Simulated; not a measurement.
LiO under changes of volume

One of the cells (8.175 Å³/atom); the others are scaled copies at fixed shape and fractional positions:

```
O Li
1.0
     2.53812    0.00000    0.00000
     0.00000    2.53812    0.00000
     0.00000    0.00000    2.53812
O Li
1 1
Cartesian
  0.0000 0.0000 0.0000
  1.2691 1.2691 1.2691
```

The cell comes from a database or a generator and needn't be the stable form of this composition.

| Item | Value |
| --- | --- |
| Program | unnamed code |
| Functional | PBEsol |
| Potentials or basis | all-electron LAPW, scalar-relativistic |
| Cutoff | 237 eV (chosen from the basis error) |
| Basis error allowed | 0.001 eV/atom |
| k mesh | 10 × 10 × 10 |
| Occupations | fermi-dirac, width 0.05 eV |
| Spin | no spin polarisation |

```csv
volume (Å³/atom),energy over the lowest point (meV/atom),pressure (GPa)
7.685,0.00,-3.6
7.848,?,?
8.012,10.79,-6.7
8.175,18.41,-8.0
8.339,27.30,-9.2
8.502,37.32,-10.2
8.666,48.34,-11.2
```

Q: What does the run at 7.848 Å³/atom give?

A: Energy over the lowest point 4.59 meV/atom; pressure -5.2 GPa.

Worked out: A Birch-Murnaghan fit of order 3 (a polynomial in V^(-2/3)) to the other rows has no minimum within the range. It gives 4.57 meV/atom at 7.848 Å³/atom, against the run's 4.59, and -dE/dV = -5.3 GPa, against -5.2.

Energies are extrapolated to zero smearing.

Caveats: an odd number of electrons without spin polarisation forces a metal; a magnetic or distorted state may lie lower.

Run times: 7 timed runs behind this (PBEsol single point; inputs of 2 atoms) took 3.9 to 4.2 s of wall time each (median 4.1 s), on one thread of Arm Neoverse V1. Launch command: `dft run input.yaml --threads 1 --pin off --max-ram 3072MiB --backend cpu --events-out ev --progress --plain --runs-dir out`. The hosts were shared, so the times are rough. The program was a development build.
